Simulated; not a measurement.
# CsS: a single-point run

Wanted: a converged single-point run for CsS, and a check of what comes out. The structure is shown as the input types it.

Method: density functional or hybrid calculation with the settings of its input, plane waves (as first typed).

2 further runs of the same task are left out: 2 that didn't finish.

### Step 1. The system as given

Symmetry: Immm, No. 71, orthorhombic system. The conventional cell has a = 5.204 Å, b = 7.400 Å, c = 8.947 Å, α = 90.00°, β = 90.00°, γ = 90.00°. Around Cs (site symmetry mm2) lie 6 S at 3.50 to 3.56 Å. Around S (site symmetry m2m) lie 1 S at 2.11 Å.

Structure file:

```xyz
4
Lattice="-2.6020 3.6999 4.4733 2.6020 -3.6999 4.4733 2.6020 3.6999 -4.4733" Properties=species:S:1:pos:R:3 pbc="T T T"
Cs    0.0000    3.6999    2.3850
Cs    2.6020    0.0000    2.0883
S     0.0000    6.3425    0.0000
S     0.0000    1.0572    0.0000
```

### Step 2. The calculation

input.yaml reads:

```yaml
crystal:
  lattice:
    - [-2.6019521074, 3.6998678801, 4.473269711]
    - [2.6019521074, -3.6998678801, 4.473269711]
    - [2.6019521074, 3.6998678801, -4.473269711]
  atoms:
    - { symbol: Cs, position: [0.7665821381, 0.2665821381, 0.5] }
    - { symbol: Cs, position: [0.2334178619, 0.7334178619, 0.5] }
    - { symbol: S, position: [0.857130008, 0.0, 0.857130008] }
    - { symbol: S, position: [0.142869992, 0.0, 0.142869992] }
kpoints:
  mp_grid: { grid: [4, 4, 4] }
hamiltonian:
  xc: pbesol
scf:
  occupations: { method: fixed }
  n_extra_bands: 5
  mixing: { beta: 0.005 }
  max_iter: 57
output:
  forces: true
  stress: true
  eigenvalues: true
```

On the command line:

```
> dft run input.yaml --threads 4 --pin off --max-ram 3686MiB --backend cpu --events-out ev --progress --plain --runs-dir out
```

Q: Will this input give a usable result? If not, why, and what should change?

This run ends as converged. Convergence says nothing about whether the input makes sense.

In the input, scf.mixing.beta is 0.005. What could go wrong: mixing too weak. Here it converged all the same; such a setting changes the road, not the converged state.

To check: delete scf.mixing.beta (the default then holds).

Run times: of two timed runs behind this (inputs of 4 atoms), the shorter took 1.4 s of wall time and the longer 3.4 s, on 4 threads (processor not recorded). Of these: PBEsol single point, 1.4 s. The program was a development build.
